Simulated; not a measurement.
Predict the output of the script below (the Python package of the program (0.2.0)).

Script `run_convert.py`:
```python
"""Write the input file for EuCuSeF without running it."""

import dft as az
from pymatgen.core import Lattice, Structure
from pymatgen.io.ase import AseAtomsAdaptor

config = {
    "ecut": 470,
    "mesh": (6, 6, 3),
}


def main() -> None:
    pmg_structure = Structure(
        Lattice([[4.057, 0.0, 0.0], [0.0, 4.057, 0.0], [0.0, 0.0, 8.815]]),
        ["Eu", "Eu", "Cu", "Cu", "Se", "Se", "F", "F"],
        [
            [0.5, 0.0, 0.1635],
            [0.0, 0.5, 0.8365],
            [0.5, 0.5, 0.0],
            [0.0, 0.0, 0.0],
            [0.5, 0.0, 0.6698],
            [0.0, 0.5, 0.3302],
            [0.5, 0.5, 0.5],
            [0.0, 0.0, 0.5],
        ],
    )
    eucusef = az.Crystal.from_ase(AseAtomsAdaptor.get_atoms(pmg_structure)).moments(Eu=9.1)

    base = (
        eucusef.calculation()
        .basis(config["ecut"])
        .kpoints(*config["mesh"])
        .occupations(az.OccupationsMethod.FERMI_DIRAC, width=100 * az.meV)
        .spin("collinear")
        .hubbard("Eu", "f", u_eff=3.5)
        .relax(cell=True, pressure=0)
    )
    print(base.to_yaml())


if __name__ == "__main__":
    main()
```

```console
$ python run_convert.py
crystal:
  lattice:
    - [4.057, 0.0, 0.0]
    - [0.0, 4.057, 0.0]
    - [0.0, 0.0, 8.815]
  atoms:
    - { symbol: Eu, position: [0.5, 0.0, 0.1635] }
    - { symbol: Eu, position: [0.0, 0.5, 0.8365] }
    - { symbol: Cu, position: [0.5, 0.5, 0.0] }
    - { symbol: Cu, position: [0.0, 0.0, 0.0] }
    - { symbol: Se, position: [0.5, 0.0, 0.6698] }
    - { symbol: Se, position: [0.0, 0.5, 0.3302] }
    - { symbol: F, position: [0.5, 0.5, 0.5] }
    - { symbol: F, position: [0.0, 0.0, 0.5] }
basis:
  ecutwfc: 470.0
kpoints:
  mp_grid:
    grid: [6, 6, 3]
hamiltonian:
  hubbard:
    - { species: Eu, l: f, u_eff: 3.5 }
magnetization:
  spin_polarized: true
  per_species:
    Eu: 9.1
scf:
  occupations:
    method: fermi_dirac
    width: 0.1
relax:
  cell:
    p_target: 0.0
```

The input is only written out: it wasn't run, and its settings aren't tested.

The run behind this (8 atoms in its input) needed 0.9 s (wall time) on one thread of Arm Neoverse V2. The host was shared, so the time is rough. The program was a development build.
